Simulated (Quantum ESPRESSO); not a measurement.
# Fe (Fmmm) in Quantum ESPRESSO: reference runs

Aim: a first look at Fe with PBE, on the cell as given and on a disturbed one.

Everything below comes from runs of Quantum ESPRESSO 7.5. Logs are shortened: lines on timing, memory, paths and dates and some standing lists are left out, and cuts for length are marked.

## Step 1: The crystal as given

The structure is orthorhombic, space group Fmmm (No. 69). The conventional cell has a = 2.997 Å, b = 3.883 Å, c = 3.930 Å, α = 90.00°, β = 90.00°, γ = 90.00°. Fe (site symmetry mmm) has 12 Fe at 2.45 to 2.76 Å as nearest neighbours.

## Step 2: Single point, PBE, collinear spin, ferromagnetic start

Contents of pw.in:

```
&CONTROL
  calculation = 'scf'
  prefix = 'pwscf'
  outdir = './tmp'
  pseudo_dir = './pseudo'
  tprnfor = .true.
  tstress = .true.
  disk_io = 'nowf'
/
&SYSTEM
  ibrav = 0
  nat = 1
  ntyp = 1
  ecutwfc = 64
  ecutrho = 782
  nbnd = 17
  occupations = 'smearing'
  smearing = 'fd'
  degauss = 0.00367493
  nspin = 2
  starting_magnetization(1) = 0.1875
/
&ELECTRONS
  conv_thr = 2d-10
  electron_maxstep = 120
  mixing_beta = 0.3
/
ATOMIC_SPECIES
Fe    55.8450 Fe.pbe-spn-kjpaw_psl.0.2.1.UPF
CELL_PARAMETERS angstrom
   0.0000000000    1.9417396906    1.9651051623
   1.4984397099    0.0000000000    1.9651051623
   1.4984397099    1.9417396906    0.0000000000
ATOMIC_POSITIONS crystal
Fe     0.0000000000    0.0000000000    0.0000000000
K_POINTS automatic
13 13 13 0 0 0
```

Potentials or basis: SSSP 1.3 efficiency PBE.

Run with:

```
OMP_NUM_THREADS=1 mpirun -n 2 pw.x -nk 2 -in pw.in > pw.out
```

pw.out:

```text
This program is part of the open-source Quantum ESPRESSO suite
     for quantum simulation of materials; please cite
         "P. Giannozzi et al., J. Phys.:Condens. Matter 21 395502 (2009);
         "P. Giannozzi et al., J. Phys.:Condens. Matter 29 465901 (2017);
         "P. Giannozzi et al., J. Chem. Phys. 152 154105 (2020);
     in publications or presentations arising from this work. More details at

     file Fe.pbe-spn-kjpaw_psl.0.2.1.UPF: wavefunction(s)  3D renormalized
     Message from routine setup:
     using ibrav=0 with symmetry is DISCOURAGED, use correct ibrav instead

     K-points division:     npool     =       2
     Subspace diagonalization in iterative solution of the eigenvalue problem:
     a serial algorithm will be used

     G-vector sticks info
     --------------------
     sticks:   dense  smooth     PW     G-vecs:    dense   smooth      PW
     Sum        1251     409    133                28517     5367    1041

     Using Slab Decomposition

     bravais-lattice index     =            0
     lattice parameter (alat)  =       5.2206  a.u.
     unit-cell volume          =      77.1690 (a.u.)^3
     number of atoms/cell      =            1
     number of atomic types    =            1
     number of electrons       =        16.00
     number of Kohn-Sham states=           17
     kinetic-energy cutoff     =      64.0000  Ry
     charge density cutoff     =     782.0000  Ry
     scf convergence threshold =      2.0E-10
     mixing beta               =       0.3000
     number of iterations used =            8  plain     mixing
     Exchange-correlation= SLA  PW   PBX  PBC
                           (   1   4   3   4   0   0   0)

     celldm(1)=   5.220569  celldm(2)=   0.000000  celldm(3)=   0.000000
     celldm(4)=   0.000000  celldm(5)=   0.000000  celldm(6)=   0.000000

     crystal axes: (cart. coord. in units of alat)
               a(1) = (   0.000000   0.702865   0.711323 )
               a(2) = (   0.542401   0.000000   0.711323 )
               a(3) = (   0.542401   0.702865   0.000000 )

     reciprocal axes: (cart. coord. in units 2 pi/alat)
               b(1) = ( -0.921828  0.711374  0.702916 )
               b(2) = (  0.921828 -0.711374  0.702916 )
               b(3) = (  0.921828  0.711374 -0.702916 )

     PseudoPot. # 1 for Fe read from file:
     Fe.pbe-spn-kjpaw_psl.0.2.1.UPF
     Pseudo is Projector augmented-wave + core cor, Zval = 16.0
     Generated using "atomic" code by A. Dal Corso  v.5.0.99 svn rev. 10869
     Shape of augmentation charge: PSQ
     Using radial grid of 1191 points,  6 beta functions with:
                l(1) =   0
                l(2) =   0
                l(3) =   1
                l(4) =   1
                l(5) =   2
                l(6) =   2
     Q(r) pseudized with 0 coefficients

     atomic species   valence    mass     pseudopotential
     Fe               16.00    55.84500     Fe( 1.00)

     Starting magnetic structure
     atomic species   magnetization
     Fe              0.188

      8 Sym. Ops., with inversion, found

   Cartesian axes

     site n.     atom                  positions (alat units)
         1        Fe     tau(   1) = (   0.0000000   0.0000000   0.0000000  )

     number of k points=   343  Fermi-Dirac smearing, width (Ry)=  0.0037

     Number of k-points >= 100: set verbosity='high' to print them.

     Dense  grid:    28517 G-vectors     FFT dimensions: (  48,  45,  45)

     Smooth grid:     5367 G-vectors     FFT dimensions: (  27,  24,  24)

     Check: negative core charge=   -0.000023
     Generating pointlists ...
     new r_m :   0.3662 (alat units)  1.9119 (a.u.) for type    1

     Initial potential from superposition of free atoms

     starting charge      15.9996, renormalised to      16.0000
     Starting wfcs are   13 randomized atomic wfcs +    4 random wfcs
     Checking if some PAW data can be deallocated...

     Self-consistent Calculation

     iteration #  1     ecut=    64.00 Ry     beta= 0.30
     Davidson diagonalization with overlap
     ethr =  1.00E-02,  avg # of iterations =  4.7

     Threshold (ethr) on eigenvalues was too large:
     Diagonalizing with lowered threshold

     Davidson diagonalization with overlap
     ethr =  1.61E-04,  avg # of iterations =  2.6

     total energy              =    -329.24944582 Ry
     estimated scf accuracy    <       0.02556134 Ry

     total magnetization       =     2.43 Bohr mag/cell
     absolute magnetization    =     2.45 Bohr mag/cell

     iteration #  2     ecut=    64.00 Ry     beta= 0.30
     Davidson diagonalization with overlap
     ethr =  1.60E-04,  avg # of iterations =  1.1

     negative rho (up, down):  0.000E+00 2.472E-06

     total energy              =    -329.25706394 Ry
     estimated scf accuracy    <       0.00592536 Ry

     total magnetization       =     2.43 Bohr mag/cell
     absolute magnetization    =     2.46 Bohr mag/cell

     iteration #  3     ecut=    64.00 Ry     beta= 0.30
     Davidson diagonalization with overlap
     ethr =  3.70E-05,  avg # of iterations =  1.3

     negative rho (up, down):  0.000E+00 4.360E-05

     total energy              =    -329.26223616 Ry
     estimated scf accuracy    <       0.00351122 Ry

     total magnetization       =     2.37 Bohr mag/cell
     absolute magnetization    =     2.42 Bohr mag/cell

     iteration #  4     ecut=    64.00 Ry     beta= 0.30
     Davidson diagonalization with overlap
     ethr =  2.19E-05,  avg # of iterations =  1.8

     negative rho (up, down):  0.000E+00 3.787E-05

     total energy              =    -329.26377504 Ry
     estimated scf accuracy    <       0.00022782 Ry

     total magnetization       =     2.25 Bohr mag/cell
     absolute magnetization    =     2.37 Bohr mag/cell
[... 73 lines left out ...]
     iteration # 11     ecut=    64.00 Ry     beta= 0.30
     Davidson diagonalization with overlap
     ethr =  6.89E-11,  avg # of iterations =  2.0

     negative rho (up, down):  0.000E+00 3.310E-05

     total energy              =    -329.26412049 Ry
     estimated scf accuracy    <          5.6E-10 Ry

     total magnetization       =     2.17 Bohr mag/cell
     absolute magnetization    =     2.29 Bohr mag/cell

     iteration # 12     ecut=    64.00 Ry     beta= 0.30
     Davidson diagonalization with overlap
     ethr =  3.50E-12,  avg # of iterations =  2.4

     negative rho (up, down):  0.000E+00 3.310E-05

     total energy              =    -329.26412178 Ry
     estimated scf accuracy    <          3.9E-10 Ry

     total magnetization       =     2.17 Bohr mag/cell
     absolute magnetization    =     2.29 Bohr mag/cell

     iteration # 13     ecut=    64.00 Ry     beta= 0.30
     Davidson diagonalization with overlap
     ethr =  2.45E-12,  avg # of iterations =  1.6

     negative rho (up, down):  0.000E+00 3.311E-05

     Magnetic moment per site  (integrated on atomic sphere of radius R)
     atom   1 (R=0.366)  charge= 14.3852  magn=  2.2176

     End of self-consistent calculation

     Number of k-points >= 100: set verbosity='high' to print the bands.

     the Fermi energy is    18.1602 ev

!    total energy              =    -329.26412303 Ry
     total all-electron energy =     -2545.560659 Ry
     estimated scf accuracy    <          3.0E-11 Ry
     smearing contrib. (-TS)   =      -0.00069033 Ry
     internal energy E=F+TS    =    -329.26343271 Ry

     The total energy is F=E-TS. E is the sum of the following terms:
     one-electron contribution =    -110.21571450 Ry
     hartree contribution      =      65.59556203 Ry
     xc contribution           =     -34.82288437 Ry
     ewald contribution        =    -173.66884271 Ry
     one-center paw contrib.   =     -76.15155316 Ry

     total magnetization       =     2.17 Bohr mag/cell
     absolute magnetization    =     2.29 Bohr mag/cell

     convergence has been achieved in  13 iterations

     negative rho (up, down):  0.000E+00 3.311E-05

     Forces acting on atoms (cartesian axes, Ry/au):

     atom    1 type  1   force =     0.00000000    0.00000000    0.00000000

     Total force =     0.000000     Total SCF correction =     0.000000

     Computing stress (Cartesian axis) and pressure

     negative rho (up, down):  0.000E+00 3.311E-05
          total   stress  (Ry/bohr**3)                   (kbar)     P=      -28.49
  -0.00055826  -0.00000000   0.00000000          -82.12       -0.00        0.00
  -0.00000000   0.00003816  -0.00000000           -0.00        5.61       -0.00
   0.00000000  -0.00000000  -0.00006100            0.00       -0.00       -8.97

=------------------------------------------------------------------------------=
   JOB DONE.
=------------------------------------------------------------------------------=
```

It took 90 s on 2 MPI ranks of Arm Neoverse V1, shared host; peak memory 0.32 GiB.

Results:

```
Free energy                                           : -4479.8666 eV
Pressure                                              : -2.8 GPa
Band gap on the k mesh                                : none (metal or under the smearing width)
Net moment                                            : 2.17 μB per cell
Absolute moment                                       : 2.29 μB per cell
Site moments                                          : Fe +2.22 μB
Valence electrons inside the program's atomic spheres : Fe 14.39
```

## Step 3: Single point, PBE, collinear spin, ferromagnetic start (cell strained at random at fixed volume)

pw.in: that of step 2 with these lines changed.

```diff
@@ -30,7 +30,7 @@
 CELL_PARAMETERS angstrom
-   0.0000000000    1.9417396906    1.9651051623
-   1.4984397099    0.0000000000    1.9651051623
-   1.4984397099    1.9417396906    0.0000000000
+   0.0226590000    1.9506370000    1.9837110000
+   1.5405890000    0.0377440000    1.9636940000
+   1.5343760000    1.9255840000    0.0420320000
 ATOMIC_POSITIONS crystal
-Fe     0.0000000000    0.0000000000    0.0000000000
+Fe     0.0014630000   -0.0106580000    0.0032310000
 K_POINTS automatic
```

Potentials or basis: SSSP 1.3 efficiency PBE.

Run with:

```
OMP_NUM_THREADS=1 mpirun -n 2 pw.x -nk 2 -in pw.in > pw.out
```

pw.out:

```text
This program is part of the open-source Quantum ESPRESSO suite
     for quantum simulation of materials; please cite
         "P. Giannozzi et al., J. Phys.:Condens. Matter 21 395502 (2009);
         "P. Giannozzi et al., J. Phys.:Condens. Matter 29 465901 (2017);
         "P. Giannozzi et al., J. Chem. Phys. 152 154105 (2020);
     in publications or presentations arising from this work. More details at

     file Fe.pbe-spn-kjpaw_psl.0.2.1.UPF: wavefunction(s)  3D renormalized

     K-points division:     npool     =       2
     Subspace diagonalization in iterative solution of the eigenvalue problem:
     a serial algorithm will be used

     G-vector sticks info
     --------------------
     sticks:   dense  smooth     PW     G-vecs:    dense   smooth      PW
     Sum        1259     413    151                28495     5309    1149

     Using Slab Decomposition

     bravais-lattice index     =            0
     lattice parameter (alat)  =       5.2576  a.u.
     unit-cell volume          =      77.1690 (a.u.)^3
     number of atoms/cell      =            1
     number of atomic types    =            1
     number of electrons       =        16.00
     number of Kohn-Sham states=           17
     kinetic-energy cutoff     =      64.0000  Ry
     charge density cutoff     =     782.0000  Ry
     scf convergence threshold =      2.0E-10
     mixing beta               =       0.3000
     number of iterations used =            8  plain     mixing
     Exchange-correlation= SLA  PW   PBX  PBC
                           (   1   4   3   4   0   0   0)

     celldm(1)=   5.257586  celldm(2)=   0.000000  celldm(3)=   0.000000
     celldm(4)=   0.000000  celldm(5)=   0.000000  celldm(6)=   0.000000

     crystal axes: (cart. coord. in units of alat)
               a(1) = (   0.008144   0.701114   0.713002 )
               a(2) = (   0.553732   0.013566   0.705808 )
               a(3) = (   0.551498   0.692110   0.015107 )

     reciprocal axes: (cart. coord. in units 2 pi/alat)
               b(1) = ( -0.919592  0.717318  0.707666 )
               b(2) = (  0.909408 -0.740313  0.717583 )
               b(3) = (  0.913731  0.732718 -0.730939 )

     PseudoPot. # 1 for Fe read from file:
     Fe.pbe-spn-kjpaw_psl.0.2.1.UPF
     Pseudo is Projector augmented-wave + core cor, Zval = 16.0
     Generated using "atomic" code by A. Dal Corso  v.5.0.99 svn rev. 10869
     Shape of augmentation charge: PSQ
     Using radial grid of 1191 points,  6 beta functions with:
                l(1) =   0
                l(2) =   0
                l(3) =   1
                l(4) =   1
                l(5) =   2
                l(6) =   2
     Q(r) pseudized with 0 coefficients

     atomic species   valence    mass     pseudopotential
     Fe               16.00    55.84500     Fe( 1.00)

     Starting magnetic structure
     atomic species   magnetization
     Fe              0.188

     No symmetry found

   Cartesian axes

     site n.     atom                  positions (alat units)
         1        Fe     tau(   1) = (  -0.0041079   0.0031173  -0.0064306  )

     number of k points=  1099  Fermi-Dirac smearing, width (Ry)=  0.0037

     Number of k-points >= 100: set verbosity='high' to print them.

     Dense  grid:    28495 G-vectors     FFT dimensions: (  48,  45,  45)

     Smooth grid:     5309 G-vectors     FFT dimensions: (  27,  25,  24)

     Check: negative core charge=   -0.000023
     Generating pointlists ...
     new r_m :   0.3621 (alat units)  1.9036 (a.u.) for type    1

     Initial potential from superposition of free atoms

     starting charge      15.9996, renormalised to      16.0000
     Starting wfcs are   13 randomized atomic wfcs +    4 random wfcs
     Checking if some PAW data can be deallocated...

     Self-consistent Calculation

     iteration #  1     ecut=    64.00 Ry     beta= 0.30
     Davidson diagonalization with overlap
     ethr =  1.00E-02,  avg # of iterations =  4.7

     Threshold (ethr) on eigenvalues was too large:
     Diagonalizing with lowered threshold

     Davidson diagonalization with overlap
     ethr =  1.57E-04,  avg # of iterations =  2.7

     total energy              =    -329.24848810 Ry
     estimated scf accuracy    <       0.02495757 Ry

     total magnetization       =     2.45 Bohr mag/cell
     absolute magnetization    =     2.46 Bohr mag/cell

     iteration #  2     ecut=    64.00 Ry     beta= 0.30
     Davidson diagonalization with overlap
     ethr =  1.56E-04,  avg # of iterations =  1.0

     total energy              =    -329.25594509 Ry
     estimated scf accuracy    <       0.00581606 Ry

     total magnetization       =     2.45 Bohr mag/cell
     absolute magnetization    =     2.48 Bohr mag/cell
[... 115 lines left out ...]
     total energy              =    -329.26296934 Ry
     estimated scf accuracy    <          2.6E-10 Ry

     total magnetization       =     2.21 Bohr mag/cell
     absolute magnetization    =     2.32 Bohr mag/cell

     iteration # 13     ecut=    64.00 Ry     beta= 0.30
     Davidson diagonalization with overlap
     ethr =  1.63E-12,  avg # of iterations =  1.5

     negative rho (up, down):  0.000E+00 9.301E-06

     Magnetic moment per site  (integrated on atomic sphere of radius R)
     atom   1 (R=0.362)  charge= 14.3608  magn=  2.2487

     End of self-consistent calculation

     Number of k-points >= 100: set verbosity='high' to print the bands.

     the Fermi energy is    18.1743 ev

!    total energy              =    -329.26297042 Ry
     total all-electron energy =     -2545.559506 Ry
     estimated scf accuracy    <          4.8E-11 Ry
     smearing contrib. (-TS)   =      -0.00062841 Ry
     internal energy E=F+TS    =    -329.26234200 Ry

     The total energy is F=E-TS. E is the sum of the following terms:
     one-electron contribution =    -110.26234869 Ry
     hartree contribution      =      65.62732576 Ry
     xc contribution           =     -34.82753981 Ry
     ewald contribution        =    -173.64828043 Ry
     one-center paw contrib.   =     -76.15149883 Ry

     total magnetization       =     2.21 Bohr mag/cell
     absolute magnetization    =     2.32 Bohr mag/cell

     convergence has been achieved in  13 iterations

     negative rho (up, down):  0.000E+00 9.301E-06

     Forces acting on atoms (cartesian axes, Ry/au):

     atom    1 type  1   force =     0.00000000    0.00000000    0.00000000

     Total force =     0.000000     Total SCF correction =     0.000001

     Computing stress (Cartesian axis) and pressure

     negative rho (up, down):  0.000E+00 9.301E-06
          total   stress  (Ry/bohr**3)                   (kbar)     P=      -17.29
  -0.00056942  -0.00006466  -0.00007687          -83.76       -9.51      -11.31
  -0.00006466   0.00018257  -0.00018145           -9.51       26.86      -26.69
  -0.00007687  -0.00018145   0.00003433          -11.31      -26.69        5.05

=------------------------------------------------------------------------------=
   JOB DONE.
=------------------------------------------------------------------------------=
```

Run time: 4.6 min. Hardware: 2 MPI ranks of Arm Neoverse V1, shared host; peak memory 0.6 GiB.

What came out:

* Free energy: -4479.8509 eV
* Pressure: -1.7 GPa
* Band gap on the k mesh: none (metal or under the smearing width)
* Net moment: 2.21 μB per cell
* Absolute moment: 2.32 μB per cell
* Site moments: Fe +2.25 μB
* Valence electrons inside the program's atomic spheres: Fe 14.36

Levels at points of the mesh, in eV from the Fermi level:
Spin up:
```tsv
k point	band 5	band 6	band 7	band 8	band 9	band 10	band 11	band 12	band 13	band 14
(0.00, 0.00, 0.00)	-8.54	-2.57	-2.33	-1.96	-1.47	-0.94	23.33	24.98	26.02	29.09
```
Spin down:
```tsv
k point	band 5	band 6	band 7	band 8	band 9	band 10
(0.00, 0.00, 0.00)	-8.37	-0.79	-0.45	0.17	1.13	1.98
```
